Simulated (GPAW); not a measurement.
Runs of GPAW 26.7.0 on LiTaO3. It takes space group R3c (No. 161, trigonal). The conventional cell has a = 5.154 Å, b = 5.154 Å, c = 13.783 Å, α = 90.00°, β = 90.00°, γ = 120.00°. Ta (site symmetry 3) has 6 O at 1.91 to 2.07 Å as nearest neighbours. O (site symmetry 1) is surrounded by 2 Ta at 1.91 to 2.07 Å and 1 Li at 2.04 Å. Around Li (site symmetry 3) lie 6 O at 2.04 to 2.31 Å. 

```tsv
task	level	potentials or basis	band path	band points	mesh quality	gap on the mesh (eV)	pressure (GPa)	V0 of scaled cells (Å³/atom)	B0 (GPa)	largest force (eV/Å)
band structure	PBEsol	PAW data sets generated in the run's folder for this functional, pw	GLB1,BZGX,QFP1Z,LP	80	not flagged	3.82	0.0	-	-	0.21
equation of state	LDA	the program's PAW data sets (release 1.2.1) made for this functional, pw	-	-	coarse	-	-	10.28	246	-
equation of state	PBEsol	PAW data sets generated in the run's folder for this functional, pw	-	-	coarse	-	-	10.58	231	-
band structure	PBE	GPAW PAW data sets (gpaw-data 1.2.1), pw	GLB1,BZGX,QFP1Z,LP	80	not flagged	(b)	6.6	-	-	(a)
```

Alike in all rows: no spin polarisation; cell as given; k mesh 4 × 4 × 4; cutoff (eV) 800; smearing fermi-dirac 0.05 eV.

Question: Estimate the missing entries.

Answer: (a) 0.30; (b) 3.89.

Caveats: some runs use coarse meshes; the data sets keep Ga 3d, Li 1s and Be 1s frozen, and some such compounds lay over 1.5 % in volume off other programs; spin-orbit coupling is left out, which moves the levels of the heavy elements (some runs); the cell was scaled at fixed shape and fractional positions, which overstates the stiffness of a crystal with free parameters, most of all of layers and chains (some runs).

A k mesh can miss the band edges, and the runs leave out spin-orbit coupling on Ta.

Wall time of the runs with 10 atoms in the input: PBE band structure, 3.7 min; PBEsol band structure, 4 min; LDA equation of state, 6.3 min; PBEsol equation of state, 6.8 min. They ran on one thread of Intel Xeon 6975P-C (Granite Rapids). Each time covers all that its run computed. The hosts were shared with other jobs.
